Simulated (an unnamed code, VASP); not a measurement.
# MgTe in VASP and in the unnamed code

Contents of INCAR:

```
SYSTEM = MgTe
PREC     = Accurate       ! precision mode
ENCUT    = 520            ! plane-wave cutoff, eV
EDIFF    = 1E-7           ! SCF threshold, eV
ISMEAR   = 0              ! smearing method
SIGMA    = 0.05           ! smearing width, eV
LREAL    = .FALSE.        ! projectors in reciprocal space
LASPH    = .TRUE.         ! aspherical terms in the spheres
NELM     = 100            ! most SCF steps
ALGO     = Normal         ! electronic algorithm
ISIF     = 2              ! what is computed and relaxed
LWAVE    = .FALSE.        ! write WAVECAR
LCHARG   = .FALSE.        ! write CHGCAR
GGA      = PE             ! functional
NBANDS   = 11             ! bands
```

File KPOINTS:

```
regular mesh
0
G
  12 12 12
  0 0 0
```

POSCAR

```
MgTe
1.0
    0.0000000000      3.0561683826      2.8116749120
    3.0561683826      0.0000000000      2.8116749120
    3.0561683826      3.0561683826      0.0000000000
Mg Te
1 1
Direct
    0.0000000000      0.0000000000      0.0000000000
    0.5000000000      0.5000000000      0.5000000000
```

Input for the unnamed code:

```yaml
crystal:
  lattice:
    - [0.0, 3.0561683826, 2.811674912]
    - [3.0561683826, 0.0, 2.811674912]
    - [3.0561683826, 3.0561683826, 0.0]
  atoms:
    - { symbol: Mg, position: [0.0, 0.0, 0.0] }
    - { symbol: Te, position: [0.5, 0.5, 0.5] }
basis:
  ecutwfc: 420
kpoints:
  mp_grid: { grid: [12, 12, 12] }
hamiltonian:
  xc: pbe
scf:
  occupations: { method: gaussian, width: 0.05 }
output:
  forces: true
  stress: true
  eigenvalues: true
```

Alike in both runs: task single point; functional PBE; k mesh 12 × 12 × 12; occupations gaussian, width 0.05 eV; no spin polarisation.

|  | VASP | unnamed code |
| --- | --- | --- |
| version | VASP 6.6.1 | unnamed code |
| potentials or method | VASP PAW PBE potentials, release 64 (Mg, Te) | scalar-relativistic, plane waves, PAW |
| plane-wave cutoff (eV) | 520 | 420 |
| valence electrons in the cell | 8 | 26 |

```csv
,VASP,unnamed code,unnamed code less VASP
gap on the k mesh at the Fermi level (eV),0.06,0.08,+0.024
least direct gap on the mesh (eV),1.95,1.96,+0.017
pressure (GPa),1.4,1.5,+0.05
largest component of the traceless stress (GPa),4.40,4.39,-0.012
```

The two sets of potentials don't hold the same shells in valence.

Caveats: spin-orbit coupling is left out, which moves the levels of the heavy elements. A k mesh can miss the band edges. Expect the measured gap to be larger: semilocal functionals such as PBE lack the derivative discontinuity.
